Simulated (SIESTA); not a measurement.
The system is NiPt.

```xyz
2
Lattice="1.3536 0.7815 4.2296 -1.3536 0.7815 4.2296 0.0000 -1.5630 4.2296" Properties=species:S:1:pos:R:3 pbc="T T T"
Pt    0.0000    0.0000    6.3445
Ni    0.0000    0.0000    0.0000
```

The cell comes from a database or a generator and needn't be the stable form of this composition.

Base run:

| Property | Result |
| --- | --- |
| Program | SIESTA 5.4.2 |
| Functional | PBEsol |
| Potentials or basis | PseudoDojo 0.4 standard (PBEsol files) |
| Basis | DZP (energy shift 0.003 Ry; two zetas on semicore shells) |
| Grid cutoff | 800 Ry |
| Energy shift | 0.003 Ry |
| k mesh | 11 × 11 × 11 |
| Occupations | fermi-dirac, width 0.05 eV |
| Spin | collinear spin, zero start |
| Starting moments | [0.0, 0.0] μB |

Its results: band gap on the k mesh none (metal or under the smearing width); pressure -7.9 GPa; net moment 0.00 μB per cell.

Question: The run is repeated on the same cell with these changes: spin from collinear spin, zero start to collinear spin, ferromagnetic start; moments at the start from [0.0, 0.0] to [0.0, 1.0]. What comes out?

Answer: Band gap on the k mesh none (metal or under the smearing width); pressure -6.4 GPa; net moment 1.05 μB per cell; site moments Pt +0.22; Ni +0.83 μB.

Caveats: short orbitals over semicore shells can move pressures by several GPa; the basis of atomic orbitals isn't converged, which shifts pressures, moduli and gaps.

Timing: of two timed runs behind this (PBEsol single point; inputs of 2 atoms), the shorter took 3.9 min of wall time and the longer 4.4 min, on one thread of Arm Neoverse V1. Launch command: `siesta NiPt.fdf > NiPt.out 2>&1`. The hosts were shared with other jobs, which can slow a run.
